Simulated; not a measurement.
Pressure against volume: LaBi

```
La Bi
1.0
     0.00000    3.33160    3.33160
     3.33160    0.00000    3.33160
     3.33160    3.33160    0.00000
La Bi
1 1
Direct
  0.50000 0.50000 0.50000
  0.00000 0.00000 0.00000
```

Structure from Materials Project entry mp-22926 (possibly hypothetical), not relaxed further.

No spin–orbit coupling, which matters for the heavy atoms here.

Levels of theory: DFT, r2SCAN, all-electron LAPW, scalar-relativistic; DFT, r2SCAN, PAW with the program's default frozen-core files, scalar-relativistic.

For LAPW: a Γ-centred 11×11×11 k mesh, Fermi–Dirac smearing of 0.08 eV, basis error target 0.5 meV/atom, no spin polarisation. PAW takes a cutoff of 500 eV at this cell (files made with PBE, cores remade for this functional). The runs share mesh, smearing and spin set-up. Plane-wave (PAW) pressures include the program's estimate of the Pulay term.

The cell above is scaled evenly, with fractional coordinates and shape held.

**Question.** Estimate the equilibrium volume and bulk modulus that LAPW (all electrons) gives for this fixed shape.

**Answer.** V0 = 36.96 Å³/atom, B0 = 51 GPa, B0′ = 4.2, from a third-order Birch–Murnaghan fit to these pressures:
```tsv
V/V(cell)	V (Å³/atom)	P, LAPW (GPa)	P, PAW (GPa)	free energy over the lowest listed, PAW (meV/atom)
0.9405	34.779	3.51	3.49	22.5
0.9700	35.870	1.62	1.61	5.3
1.0000	36.979	-0.02	-0.04	0.0
1.0300	38.089	-1.43	-1.44	5.2
1.0600	39.198	-2.64	-2.65	19.5
```

PAW's V0 lies -0.02 % from the all-electron value and its B0 -0.1 %. Symmetry fixes shape and coordinates here, so this is the relaxed modulus.

Cost: 10 timed runs behind this (inputs of 2 atoms) took 16 to 53 s of wall time each (median 35 s), on one thread of Arm Neoverse V1. Launch command: `dft run input.yaml --threads 1 --pin off --max-ram 2048MiB --backend cpu --events-out ev --progress --plain --runs-dir out`. The hosts were shared, and the program was a development build.
